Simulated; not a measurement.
Crystal: YN.

```
CELL_PARAMETERS angstrom
0.00000 2.64799 2.64799
2.64799 0.00000 2.64799
2.64799 2.64799 0.00000
ATOMIC_POSITIONS crystal
Y 0.00000 0.00000 0.00000
N 0.25000 0.25000 0.25000
```

The cell comes from a database or a generator and needn't be the stable form of this composition.

* Program: an electronic-structure code
* Task: relaxation of cell and atoms
* Functional: revPBE
* Dispersion: D3(BJ)
* Potentials or basis: built-in PAW
* Cutoff: 420 eV (not typed: the program's choice for these potentials)
* k mesh: 9 × 9 × 9
* Occupations: fermi-dirac, width 0.05 eV
* Spin: no spin polarisation

At the start: volume 18.57 Å³/atom.

Problem. How do energy, volume and symmetry change on relaxing?

Solution. It ends after 7 steps and the volume is 17.94 Å³/atom (-3.4 %); space group F-43m (No. 216, to 0.05 Å).

Step by step:
| step | energy change (eV) | largest force (eV/Å) | volume (Å³) |
| --- | --- | --- | --- |
| 1 | 0.0000 | 0.0000 | 37.13 |
| 2 | -0.0134 | 0.0000 | 35.32 |
| 3 | -0.0161 | 0.0000 | 35.93 |
| 4 | -0.0162 | 0.0000 | 35.91 |
| 5 | -0.0149 | 0.0000 | 35.91 |
| 6 | -0.0149 | 0.0000 | 35.89 |
| 7 | -0.0148 | 0.0000 | 35.89 |

Final structure:
```
CELL_PARAMETERS angstrom
0.00000 2.61801 2.61801
2.61801 0.00000 2.61801
2.61801 2.61801 0.00000
ATOMIC_POSITIONS crystal
Y 0.00000 0.00000 0.00000
N 0.25000 0.25000 0.25000
```

Caveat: the plane-wave basis is chosen anew once the cell has moved, so the energies of steps on either side of that aren't comparable; the PAW data sets come from PBE, with cores solved anew for the run's functional, which leaves a small shift of forces and pressure.

Cost: the revPBE+D3(BJ) cell relaxation behind this (2 atoms in its input) took 6.8 s on 2 threads of Arm Neoverse V2, with a peak memory of 0.31 GiB. Launch command: `dft run input.yaml --threads 2 --pin off --max-ram 5632MiB --backend cpu --events-out ev --progress --plain --runs-dir out`. The host was shared, so the time is rough. The program was a development build.
